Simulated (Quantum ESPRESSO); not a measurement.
# B2Ru (Pmmn) in Quantum ESPRESSO: notebook

The runs below take B2Ru through band structure, single point, equation of state, with PBEsol, LDA.

Everything below comes from runs of Quantum ESPRESSO 7.5. Logs are shortened: lines on timing, memory, paths and dates and some standing lists are left out, and cuts for length are marked.

### Step 1. The structure

The structure is orthorhombic, space group Pmmn (No. 59). The conventional cell has a = 2.865 Å, b = 4.645 Å, c = 4.045 Å, α = 90.00°, β = 90.00°, γ = 90.00°. Around Ru (site symmetry mm2) lie 8 B at 2.16 to 2.25 Å. B (site symmetry m) has 3 B at 1.77 to 1.90 Å as nearest neighbours.

### Step 2. Band structure, PBEsol

pw.in reads:

```
&CONTROL
  calculation = 'scf'
  prefix = 'pwscf'
  outdir = './tmp'
  pseudo_dir = './pseudo'
  tprnfor = .true.
  tstress = .true.
  disk_io = 'low'
/
&SYSTEM
  ibrav = 0
  celldm(1) = 8
  nat = 6
  ntyp = 2
  ecutwfc = 45
  ecutrho = 360
  nbnd = 31
  occupations = 'smearing'
  smearing = 'fd'
  degauss = 0.00367493
/
&ELECTRONS
  conv_thr = 1.2d-09
  electron_maxstep = 120
  mixing_beta = 0.5
/
ATOMIC_SPECIES
Ru   101.0700 ru_pbesol_v1.2.uspp.F.UPF
B     10.8100 b_pbesol_v1.4.uspp.F.UPF
CELL_PARAMETERS alat
  0.6767581683816   0.0000000000000   0.0000000000000
  0.0000000000000   1.0972222311108   0.0000000000000
  0.0000000000000   0.0000000000000   0.9554927717639
ATOMIC_POSITIONS crystal
Ru     0.5000000000    0.5000000000    0.1508000000
Ru     0.0000000000    0.0000000000    0.8492000000
B      0.5000000000    0.6910000000    0.6390000000
B      0.5000000000    0.3090000000    0.6390000000
B      0.0000000000    0.1910000000    0.3610000000
B      0.0000000000    0.8090000000    0.3610000000
K_POINTS automatic
9 6 7 0 0 0
```

bands.in reads:

```
&CONTROL
  calculation = 'bands'
  prefix = 'pwscf'
  outdir = './tmp'
  pseudo_dir = './pseudo'
  disk_io = 'low'
  verbosity = 'high'
/
&SYSTEM
  ibrav = 0
  celldm(1) = 8
  nat = 6
  ntyp = 2
  ecutwfc = 45
  ecutrho = 360
  nbnd = 31
  occupations = 'smearing'
  smearing = 'fd'
  degauss = 0.00367493
/
&ELECTRONS
  conv_thr = 1d-08
  electron_maxstep = 120
  mixing_beta = 0.5
  diago_full_acc = .true.
  startingwfc = 'random'
/
ATOMIC_SPECIES
Ru   101.0700 ru_pbesol_v1.2.uspp.F.UPF
B     10.8100 b_pbesol_v1.4.uspp.F.UPF
CELL_PARAMETERS alat
  0.6767581683816   0.0000000000000   0.0000000000000
  0.0000000000000   1.0972222311108   0.0000000000000
  0.0000000000000   0.0000000000000   0.9554927717639
ATOMIC_POSITIONS crystal
Ru     0.5000000000    0.5000000000    0.1508000000
Ru     0.0000000000    0.0000000000    0.8492000000
B      0.5000000000    0.6910000000    0.6390000000
B      0.5000000000    0.3090000000    0.6390000000
B      0.0000000000    0.1910000000    0.3610000000
B      0.0000000000    0.8090000000    0.3610000000
K_POINTS crystal
60
 0.0000000000  0.0000000000  0.0000000000 1
-0.1000000000  0.0000000000  0.0000000000 1
-0.2000000000  0.0000000000  0.0000000000 1
-0.3000000000  0.0000000000  0.0000000000 1
-0.4000000000  0.0000000000  0.0000000000 1
-0.5000000000  0.0000000000  0.0000000000 1
-0.5000000000  0.0000000000 -0.1250000000 1
-0.5000000000  0.0000000000 -0.2500000000 1
-0.5000000000  0.0000000000 -0.3750000000 1
-0.5000000000  0.0000000000 -0.5000000000 1
-0.4166666667  0.0000000000 -0.5000000000 1
-0.3333333333  0.0000000000 -0.5000000000 1
-0.2500000000  0.0000000000 -0.5000000000 1
-0.1666666667  0.0000000000 -0.5000000000 1
-0.0833333333  0.0000000000 -0.5000000000 1
 0.0000000000  0.0000000000 -0.5000000000 1
 0.0000000000  0.0000000000 -0.3750000000 1
 0.0000000000  0.0000000000 -0.2500000000 1
 0.0000000000  0.0000000000 -0.1250000000 1
 0.0000000000  0.0000000000  0.0000000000 1
 0.0000000000 -0.1666666667  0.0000000000 1
 0.0000000000 -0.3333333333  0.0000000000 1
 0.0000000000 -0.5000000000  0.0000000000 1
-0.0833333333 -0.5000000000  0.0000000000 1
-0.1666666667 -0.5000000000  0.0000000000 1
-0.2500000000 -0.5000000000  0.0000000000 1
-0.3333333333 -0.5000000000  0.0000000000 1
-0.4166666667 -0.5000000000  0.0000000000 1
-0.5000000000 -0.5000000000  0.0000000000 1
-0.5000000000 -0.5000000000 -0.1250000000 1
-0.5000000000 -0.5000000000 -0.2500000000 1
-0.5000000000 -0.5000000000 -0.3750000000 1
-0.5000000000 -0.5000000000 -0.5000000000 1
-0.4285714286 -0.5000000000 -0.5000000000 1
-0.3571428571 -0.5000000000 -0.5000000000 1
-0.2857142857 -0.5000000000 -0.5000000000 1
-0.2142857143 -0.5000000000 -0.5000000000 1
-0.1428571429 -0.5000000000 -0.5000000000 1
-0.0714285714 -0.5000000000 -0.5000000000 1
 0.0000000000 -0.5000000000 -0.5000000000 1
 0.0000000000 -0.5000000000 -0.4000000000 1
 0.0000000000 -0.5000000000 -0.3000000000 1
 0.0000000000 -0.5000000000 -0.2000000000 1
 0.0000000000 -0.5000000000 -0.1000000000 1
 0.0000000000 -0.5000000000  0.0000000000 1
 0.0000000000  0.0000000000 -0.5000000000 1
 0.0000000000 -0.1250000000 -0.5000000000 1
 0.0000000000 -0.2500000000 -0.5000000000 1
 0.0000000000 -0.3750000000 -0.5000000000 1
 0.0000000000 -0.5000000000 -0.5000000000 1
-0.5000000000 -0.5000000000  0.0000000000 1
-0.5000000000 -0.3750000000  0.0000000000 1
-0.5000000000 -0.2500000000  0.0000000000 1
-0.5000000000 -0.1250000000  0.0000000000 1
-0.5000000000  0.0000000000  0.0000000000 1
-0.5000000000  0.0000000000 -0.5000000000 1
-0.5000000000 -0.1250000000 -0.5000000000 1
-0.5000000000 -0.2500000000 -0.5000000000 1
-0.5000000000 -0.3750000000 -0.5000000000 1
-0.5000000000 -0.5000000000 -0.5000000000 1
```

Potentials or basis: GBRV 1.5 PBEsol.

Launch:

```bash
> OMP_NUM_THREADS=1 mpirun -n 2 pw.x -nk 2 -in pw.in > pw.out
> OMP_NUM_THREADS=1 mpirun -n 2 pw.x -nk 2 -in bands.in > bands.out
```

pw.out:

```text
This program is part of the open-source Quantum ESPRESSO suite
     for quantum simulation of materials; please cite
         "P. Giannozzi et al., J. Phys.:Condens. Matter 21 395502 (2009);
         "P. Giannozzi et al., J. Phys.:Condens. Matter 29 465901 (2017);
         "P. Giannozzi et al., J. Chem. Phys. 152 154105 (2020);
     in publications or presentations arising from this work. More details at

     Message from routine setup:
     using ibrav=0 with symmetry is DISCOURAGED, use correct ibrav instead

     K-points division:     npool     =       2
     Subspace diagonalization in iterative solution of the eigenvalue problem:
     a serial algorithm will be used

     G-vector sticks info
     --------------------
     sticks:   dense  smooth     PW     G-vecs:    dense   smooth      PW
     Sum        1369     679    213                41875    14787    2531

     Using Slab Decomposition

     bravais-lattice index     =            0
     lattice parameter (alat)  =       8.0000  a.u.
     unit-cell volume          =     363.2666 (a.u.)^3
     number of atoms/cell      =            6
     number of atomic types    =            2
     number of electrons       =        44.00
     number of Kohn-Sham states=           31
     kinetic-energy cutoff     =      45.0000  Ry
     charge density cutoff     =     360.0000  Ry
     scf convergence threshold =      1.2E-09
     mixing beta               =       0.5000
     number of iterations used =            8  plain     mixing
     Exchange-correlation= SLA  PW   PSX  PSC
                           (   1   4  10   8   0   0   0)

     celldm(1)=   8.000000  celldm(2)=   0.000000  celldm(3)=   0.000000
     celldm(4)=   0.000000  celldm(5)=   0.000000  celldm(6)=   0.000000

     crystal axes: (cart. coord. in units of alat)
               a(1) = (   0.676758   0.000000   0.000000 )
               a(2) = (   0.000000   1.097222   0.000000 )
               a(3) = (   0.000000   0.000000   0.955493 )

     reciprocal axes: (cart. coord. in units 2 pi/alat)
               b(1) = (  1.477633  0.000000  0.000000 )
               b(2) = (  0.000000  0.911392  0.000000 )
               b(3) = (  0.000000  0.000000  1.046580 )

     PseudoPot. # 1 for Ru read from file:
     ru_pbesol_v1.2.uspp.F.UPF
     Pseudo is Ultrasoft + core correction, Zval = 16.0
     Generated by new atomic code, or converted to UPF format
     Using radial grid of  967 points,  6 beta functions with:
                l(1) =   0
                l(2) =   0
                l(3) =   1
                l(4) =   1
                l(5) =   2
                l(6) =   2
     Q(r) pseudized with  8 coefficients,  rinner =    1.300   1.300   1.300
                                                       1.300   1.300

     PseudoPot. # 2 for B  read from file:
     b_pbesol_v1.4.uspp.F.UPF
     Pseudo is Ultrasoft + core correction, Zval =  3.0
     Generated by new atomic code, or converted to UPF format
     Using radial grid of  781 points,  4 beta functions with:
                l(1) =   0
                l(2) =   0
                l(3) =   1
                l(4) =   1
     Q(r) pseudized with  8 coefficients,  rinner =    1.100   1.100   1.100

     atomic species   valence    mass     pseudopotential
     Ru               16.00   101.07000     Ru( 1.00)
     B                 3.00    10.81000     B ( 1.00)

      8 Sym. Ops., with inversion, found ( 4 have fractional translation)

   Cartesian axes

     site n.     atom                  positions (alat units)
         1        Ru     tau(   1) = (   0.3383791   0.5486111   0.1440883  )
         2        Ru     tau(   2) = (   0.0000000   0.0000000   0.8114045  )
         3        B      tau(   3) = (   0.3383791   0.7581806   0.6105599  )
         4        B      tau(   4) = (   0.3383791   0.3390417   0.6105599  )
         5        B      tau(   5) = (   0.0000000   0.2095694   0.3449329  )
         6        B      tau(   6) = (   0.0000000   0.8876528   0.3449329  )

     number of k points=    80  Fermi-Dirac smearing, width (Ry)=  0.0037
                       cart. coord. in units 2pi/alat
        k(    1) = (   0.0000000   0.0000000   0.0000000), wk =   0.0052910
        k(    2) = (   0.0000000   0.0000000   0.1495115), wk =   0.0105820
        k(    3) = (   0.0000000   0.0000000   0.2990230), wk =   0.0105820
        k(    4) = (   0.0000000   0.0000000   0.4485345), wk =   0.0105820
        k(    5) = (   0.0000000   0.1518987   0.0000000), wk =   0.0105820
        k(    6) = (   0.0000000   0.1518987   0.1495115), wk =   0.0211640
[... 72 lines left out ...]
        k(   79) = (   0.6567256  -0.4556962   0.2990230), wk =   0.0211640
        k(   80) = (   0.6567256  -0.4556962   0.4485345), wk =   0.0211640

     Dense  grid:    41875 G-vectors     FFT dimensions: (  36,  54,  48)

     Smooth grid:    14787 G-vectors     FFT dimensions: (  24,  40,  36)

     Initial potential from superposition of free atoms

     starting charge      41.9988, renormalised to      44.0000

     negative rho (up, down):  1.440E-01 0.000E+00
     Starting wfcs are   42 randomized atomic wfcs

     Self-consistent Calculation

     iteration #  1     ecut=    45.00 Ry     beta= 0.50
     Davidson diagonalization with overlap
     ethr =  1.00E-02,  avg # of iterations =  2.3

     negative rho (up, down):  1.463E-01 0.000E+00

     total energy              =    -411.06130001 Ry
     estimated scf accuracy    <       6.45644858 Ry

     iteration #  2     ecut=    45.00 Ry     beta= 0.50
     Davidson diagonalization with overlap
     ethr =  1.00E-02,  avg # of iterations =  2.4

     negative rho (up, down):  1.448E-01 0.000E+00

     total energy              =    -412.43681324 Ry
     estimated scf accuracy    <      11.06822365 Ry

     iteration #  3     ecut=    45.00 Ry     beta= 0.50
     Davidson diagonalization with overlap
     ethr =  1.00E-02,  avg # of iterations =  2.0

     negative rho (up, down):  1.448E-01 0.000E+00

     total energy              =    -414.05691176 Ry
     estimated scf accuracy    <       0.03026158 Ry

     iteration #  4     ecut=    45.00 Ry     beta= 0.50
     Davidson diagonalization with overlap
     ethr =  6.88E-05,  avg # of iterations =  4.7
[... 46 lines left out ...]
     negative rho (up, down):  1.451E-01 0.000E+00

     total energy              =    -414.06217671 Ry
     estimated scf accuracy    <          4.9E-09 Ry

     iteration # 10     ecut=    45.00 Ry     beta= 0.50
     Davidson diagonalization with overlap
     ethr =  1.11E-11,  avg # of iterations =  5.0

     negative rho (up, down):  1.451E-01 0.000E+00

     total energy              =    -414.06217672 Ry
     estimated scf accuracy    <          7.1E-09 Ry

     iteration # 11     ecut=    45.00 Ry     beta= 0.50
     Davidson diagonalization with overlap
     ethr =  1.11E-11,  avg # of iterations =  2.0

     negative rho (up, down):  1.451E-01 0.000E+00

     End of self-consistent calculation

          k = 0.0000 0.0000 0.0000 (  1849 PWs)   bands (ev):

   -55.8279 -55.7968 -26.1230 -26.0840 -25.9089 -25.6729 -25.6184 -25.5529
     3.7106   7.7069   8.8370  10.9836  11.3363  12.4859  13.2200  13.6702
    13.8095  14.5592  14.6329  15.4605  15.9228  16.5675  17.6740  19.4390
    21.5229  22.0151  22.0702  22.7049  23.7067  25.2063  25.2388

          k = 0.0000 0.0000 0.1495 (  1847 PWs)   bands (ev):

   -55.8278 -55.7968 -26.1229 -26.0871 -25.9078 -25.6742 -25.6178 -25.5533
     3.8802   7.8783   8.6822  10.6521  11.4185  12.8908  13.2287  13.3207
    13.9133  14.2479  14.4626  15.5742  15.9648  16.4057  18.1274  19.0931
    21.5963  21.6908  22.0319  22.3739  23.7367  24.9757  25.3606

          k = 0.0000 0.0000 0.2990 (  1846 PWs)   bands (ev):

   -55.8275 -55.7970 -26.1218 -26.0947 -25.9050 -25.6773 -25.6165 -25.5543
     4.3334   8.1862   8.3983  10.0521  11.5031  12.9255  13.2391  13.7686
    13.8862  13.9054  14.2081  15.5993  15.9078  15.9823  18.0450  19.2225
    20.1441  21.9570  22.2784  23.0424  23.5794  24.5401  25.6125

          k = 0.0000 0.0000 0.4485 (  1860 PWs)   bands (ev):

   -55.8273 -55.7971 -26.1194 -26.1022 -25.9028 -25.6798 -25.6154 -25.5551
     4.8266   8.0061   8.2113  10.2157  11.4581  12.2939  13.2528  13.4826
    13.6248  14.6093  14.9454  15.4799  15.7257  15.8250  17.1138  18.7485
    20.3570  21.9063  22.2711  23.0228  24.1178  25.0012  25.7804

          k = 0.0000 0.1519 0.0000 (  1835 PWs)   bands (ev):
[... 510 lines left out ...]
          k = 0.6567-0.4557 0.1495 (  1838 PWs)   bands (ev):

   -55.7864 -55.7864 -26.0744 -26.0744 -25.9268 -25.9268 -25.7167 -25.7167
     7.3124   7.3124   9.1296   9.1296  12.0342  12.0342  13.0136  13.0136
    13.6049  13.6049  14.0052  14.0052  17.1449  17.1449  18.6618  18.6618
    20.8735  20.8735  22.8409  22.8409  23.9064  23.9064  25.5938

          k = 0.6567-0.4557 0.2990 (  1848 PWs)   bands (ev):

   -55.7864 -55.7864 -26.0773 -26.0773 -25.9246 -25.9246 -25.7186 -25.7186
     7.7330   7.7330   8.9450   8.9450  11.9120  11.9120  13.0403  13.0403
    13.5795  13.5795  14.3867  14.3867  16.2527  16.2527  18.4281  18.4281
    20.0117  20.0117  23.1990  23.1990  24.0256  24.0256  27.1038

          k = 0.6567-0.4557 0.4485 (  1842 PWs)   bands (ev):

   -55.7863 -55.7863 -26.0796 -26.0796 -25.9228 -25.9228 -25.7202 -25.7202
     8.0322   8.0322   9.0985   9.0985  11.1430  11.1430  13.3553  13.3553
    13.9125  13.9125  14.9756  14.9756  15.1373  15.1373  18.3906  18.3906
    19.1688  19.1688  23.4331  23.4331  24.4822  24.4822  27.1926

     the Fermi energy is    17.6830 ev

!    total energy              =    -414.06217672 Ry
     estimated scf accuracy    <          3.5E-11 Ry
     smearing contrib. (-TS)   =      -0.00087269 Ry
     internal energy E=F+TS    =    -414.06130403 Ry

     The total energy is F=E-TS. E is the sum of the following terms:
     one-electron contribution =    -112.98665045 Ry
     hartree contribution      =      82.81645041 Ry
     xc contribution           =     -63.46032595 Ry
     ewald contribution        =    -320.43077803 Ry

     convergence has been achieved in  11 iterations

     negative rho (up, down):  1.451E-01 0.000E+00

     Forces acting on atoms (cartesian axes, Ry/au):

     atom    1 type  1   force =     0.00000000    0.00000000    0.01258634
     atom    2 type  1   force =     0.00000000    0.00000000   -0.01258634
     atom    3 type  2   force =     0.00000000    0.01852926   -0.00429506
     atom    4 type  2   force =     0.00000000   -0.01852926   -0.00429506
     atom    5 type  2   force =     0.00000000    0.01852926    0.00429506
     atom    6 type  2   force =    -0.00000000   -0.01852926    0.00429506

     Total force =     0.041999     Total SCF correction =     0.000040

     Computing stress (Cartesian axis) and pressure

     negative rho (up, down):  1.451E-01 0.000E+00
          total   stress  (Ry/bohr**3)                   (kbar)     P=      -48.66
  -0.00044945   0.00000000   0.00000000          -66.12        0.00        0.00
   0.00000000  -0.00020538   0.00000000            0.00      -30.21        0.00
   0.00000000   0.00000000  -0.00033749            0.00        0.00      -49.65

=------------------------------------------------------------------------------=
   JOB DONE.
=------------------------------------------------------------------------------=
```

Run time: 1.9 min. Hardware: 2 MPI ranks of Intel Xeon Platinum 8259CL at 2.50GHz (Skylake/Cascade Lake), shared host; peak memory 0.34 GiB.

Results:

* Free energy: -5633.6029 eV
* Pressure: -4.9 GPa
* Largest force: 0.489 eV/Å
* Band gap on the k mesh: none (metal or under the smearing width)

Forces in eV/Å, atoms in the order of the input:
```
Ru   0.000  0.000  0.324
Ru   0.000  0.000 -0.324
B    0.000  0.476 -0.110
B    0.000 -0.476 -0.110
B    0.000  0.476  0.110
B    0.000 -0.476  0.110
```

Levels at the corners of the path, in eV from the Fermi level:
| point | band 19 | band 20 | band 21 | band 22 | band 23 | band 24 | band 25 | band 26 |
| --- | --- | --- | --- | --- | --- | --- | --- | --- |
| Γ | -3.05 | -2.22 | -1.76 | -1.12 | -0.01 | 1.76 | 3.84 | 4.33 |
| X | -2.26 | -2.26 | 0.57 | 0.57 | 1.68 | 1.68 | 1.72 | 1.72 |
| S | -3.03 | -3.03 | -0.22 | -0.22 | -0.16 | -0.16 | 1.11 | 1.11 |
| Y | -2.53 | -2.32 | -1.91 | -1.87 | -0.73 | 0.81 | 2.90 | 4.22 |
| Γ | -3.05 | -2.22 | -1.76 | -1.12 | -0.01 | 1.76 | 3.84 | 4.33 |
| Z | -2.96 | -2.96 | -2.18 | -2.18 | 2.20 | 2.20 | 2.56 | 2.56 |
| U | -3.70 | -3.70 | -0.32 | -0.32 | 1.41 | 1.41 | 3.42 | 3.42 |
| R | -3.16 | -3.16 | -2.39 | -2.39 | 0.95 | 0.95 | 1.07 | 1.07 |
| T | -2.71 | -2.71 | -1.34 | -1.34 | 0.29 | 0.29 | 2.81 | 2.81 |
| Z | -2.96 | -2.96 | -2.18 | -2.18 | 2.20 | 2.20 | 2.56 | 2.56 |
| Y | -2.53 | -2.32 | -1.91 | -1.87 | -0.73 | 0.81 | 2.90 | 4.22 |
| T | -2.71 | -2.71 | -1.34 | -1.34 | 0.29 | 0.29 | 2.81 | 2.81 |
| U | -3.70 | -3.70 | -0.32 | -0.32 | 1.41 | 1.41 | 3.42 | 3.42 |
| X | -2.26 | -2.26 | 0.57 | 0.57 | 1.68 | 1.68 | 1.72 | 1.72 |
| S | -3.03 | -3.03 | -0.22 | -0.22 | -0.16 | -0.16 | 1.11 | 1.11 |
| R | -3.16 | -3.16 | -2.39 | -2.39 | 0.95 | 0.95 | 1.07 | 1.07 |

(Part 1 of 3 ends here.)
